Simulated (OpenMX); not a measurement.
Runs of OpenMX 3.8.5 on NbRu. It takes space group Pm-3m (No. 221, cubic). The conventional cell has a = 3.184 Å, b = 3.184 Å, c = 3.184 Å, α = 90.00°, β = 90.00°, γ = 90.00°. Ru (site symmetry m-3m) has 8 Nb at 2.76 Å as nearest neighbours. Around Nb (site symmetry m-3m) lie 8 Ru at 2.76 Å. 

```csv
task,potentials or basis,spin,cell,k mesh,max SCF cycles,mesh quality,gap on the mesh (eV),pressure (GPa),moment (μB),largest force (eV/Å)
single point,"OpenMX 2013 PBE set, Ru7.0-s3p2d1, Nb7.0-s3p2d1, grid cutoff 560 Ry","collinear, zero start",as given,5 × 5 × 5,160,coarse,none,2.9,0.00,-
single point,"OpenMX 2013 PBE set, Ru7.0-s3p2d1, Nb7.0-s3p2d1, grid cutoff 560 Ry","collinear, zero start","atom 2 moved by [-0.03, 0.0, 0.0] A",5 × 5 × 5,160,coarse,none,-,0.00,0.21
single point,"OpenMX 2013 PBE set, Ru7.0-s3p2d2, Nb7.0-s3p2d2, grid cutoff 400 Ry",off,as given,9 × 9 × 9,100,not flagged,none,(a),-,-
single point,"OpenMX 2013 PBE set, Ru7.0-s3p2d1, Nb7.0-s3p2d1, grid cutoff 560 Ry","collinear, zero start","atom 2 moved by [0.03, 0.0, 0.0] A",5 × 5 × 5,160,coarse,none,-,0.00,0.21
```

Alike in all rows: level PBE; smearing fermi-dirac 0.05 eV.

Task: Fill in the values left out.

Result: (a) 2.2.

Caveats: some runs use coarse meshes; the basis of atomic orbitals isn't converged, which shifts pressures, moduli and gaps.

A k mesh can miss the band edges, and the runs leave out spin-orbit coupling on Nb, Ru.

A gap of «none» marks a metal or a gap under the smearing width.

Timing: 4 timed runs behind this (PBE single point; inputs of 2 atoms) took 1.9 to 2.4 min of wall time each, on one thread of Arm Neoverse V1 or Arm Neoverse V2. Launch command: `openmx NbRu.dat -nt 1 > NbRu.std`. The hosts were shared with other jobs, which can slow a run.
